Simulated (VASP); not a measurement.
Here is a VASP 6.6.1 calculation.

File INCAR:

```
PREC = Accurate ; ENCUT = 600
EDIFF = 1E-6 ; ISMEAR = 1
SIGMA = 0.1 ; LREAL = False
LASPH = True ; NELM = 80
ALGO = Normal ; ISIF = 3
LWAVE = False ; LCHARG = False
GGA = PS ; IBRION = 2
NSW = 90 ; EDIFFG = -0.01
```

KPOINTS

```
regular mesh
0
Gamma
  12 12 12
```

The input POSCAR:

```
CuPd
1.0
    2.9880000000      0.0000000000      0.0000000000
    0.0000000000      2.9880000000      0.0000000000
    0.0000000000      0.0000000000      2.9880000000
Cu Pd
1 1
Direct
    0.0000000000      0.0000000000      0.0000000000
    0.5000000000      0.5000000000      0.5000000000
```

Potentials or basis: VASP PAW PBE potentials, release 64 (Cu, Pd).

Command:

```sh
$ cat potpaw_PBE.64/Cu/POTCAR potpaw_PBE.64/Pd/POTCAR > POTCAR
$ mpirun -np 1 vasp_std > vasp.out
```

**Question.** Estimate the relaxed cell.

**Answer.** a = 2.963 Å, b = 2.963 Å, c = 2.963 Å, α = 90.00°, β = 90.00°, γ = 90.00°.

**Question.** What does it give for the space group after relaxing (to 0.05 Å)?

**Answer.** Pm-3m (No. 221).

**Question.** Predict the band gap on the k mesh.

**Answer.** None (metal or under the smearing width).

**Question.** Predict the relaxed volume.

**Answer.** 13.01 Å³/atom.

Step by step:
```tsv
step	energy change (eV)	largest force (eV/Å)	pressure (GPa)	volume (Å³)
1	0.0000	0.0000	-4.60	26.68
2	0.0043	0.0000	5.90	25.23
3	-0.0097	0.0000	-0.02	26.01
```

Caveat: the PAW data sets were made with another functional, which shifts forces and pressure a little.

Cost: the PBEsol cell relaxation behind this (2 atoms in its input) took 22 s (wall time) on one MPI rank of Intel Xeon 6975P-C (Granite Rapids). The host was shared with other jobs.
